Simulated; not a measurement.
Zr: do energies and stresses tell the same story?

These are results of DFT PBE, scalar-relativistic, plane waves, PAW, not measurements.

Plane waves to 420 eV, a k mesh through Γ of 18×18×8 on the computed 2-atom cell and Gaussian smearing (0.10 eV); no spin polarisation.

Relaxed cell: P6_3/mmc, a = 3.234 Å, b = 3.234 Å, c = 5.167 Å, α = 90.00°, β = 90.00°, γ = 120.00°, 2 atoms in the primitive cell.

Energies at zero smearing and pressures from the stress tensor, at volumes with shape and atoms relaxed:
```tsv
V (Å³/atom)	E − E(first) (meV/atom)	P (GPa)
21.993	0.00	6.36
22.695	-20.40	2.97
23.397	-26.87	-0.01
24.099	-21.02	-2.65
24.801	-4.31	-4.97
```

Check P = −dE/dV between neighbouring volumes, and get the bulk modulus from the pressures alone.

With 1 eV/Å³ = 160.2 GPa:
```csv
middle V (Å³/atom),−ΔE/ΔV (GPa),mean P (GPa)
22.344,4.656,4.666
23.046,1.477,1.482
23.748,-1.334,-1.329
24.450,-3.816,-3.807
```

The two differ by 0.01 GPa at most. The mean of two end pressures misses the average over a step by about ΔV² P″/12, up to 0.04 GPa here; with that taken off 0.03 GPa remains. The stress is the derivative of the free energy, not of the energy at zero smearing, and with free energies 0.00 GPa remains. Around V = 23.397 Å³/atom, the two neighbours give B = −V ΔP/ΔV = 23.397 × 5.62 / 1.404 = 93.7 GPa, against B0 = 93.5 GPa from the Birch–Murnaghan fit of the energies.

Wall-clock times with 2 atoms in the input, where recorded: PBE cell relaxation, 11 s on 2 threads of Arm Neoverse V1; PBE fixed-volume relaxation (4 runs), 16 to 18 s each on one thread of Arm Neoverse V2; PBE single point, 22 s on one thread of Arm Neoverse V2. This isn't a like-for-like benchmark. The hosts were shared, so the times are rough. The program was a development build.
